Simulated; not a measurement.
Take a crystal in which F has been replaced by Cl on all its sites, with the cell rescaled by a rough guess (in some cases also distorted within its space group) and nothing relaxed:

```
Tl Cl
1.0
     0.00000    3.15062    3.48604
     2.97001    0.00000    3.48604
     2.97001    3.15062    0.00000
Tl Cl
1 1
Direct
  0.00000 0.00000 0.00000
  0.50000 0.50000 0.50000
```

Computed with an electronic-structure code, DFT PBE, scalar-relativistic, plane waves, PAW.

Cutoff 420 eV; k points 8×8×8 on the computed 2-atom cell (Γ-centred); Gaussian smearing, width 0.02 eV; no spin polarisation.

(1) What pressure does the cell carry?

(2) Is it a metal on this mesh?

(3) What is its energy against the elements in their standard states?

Spin-orbit coupling is left out, which matters for the bands of heavy elements.

Results:

(1) The pressure is 2.7 GPa (positive in compression), so the cell would expand.

(2) No: the gap is 2.13 eV, the least direct gap 2.13 eV.

(3) -0.991 eV/atom at this unrelaxed geometry, with the elements in the same functional.

This form isn't the usual stable structure of the compound.

Time and hardware: 3 timed runs behind this (inputs of 2 atoms) took 5.9 to 9.3 s of wall time each, on one thread (processor not recorded). Of these: PBE single point, 7 s. The program was a development build.
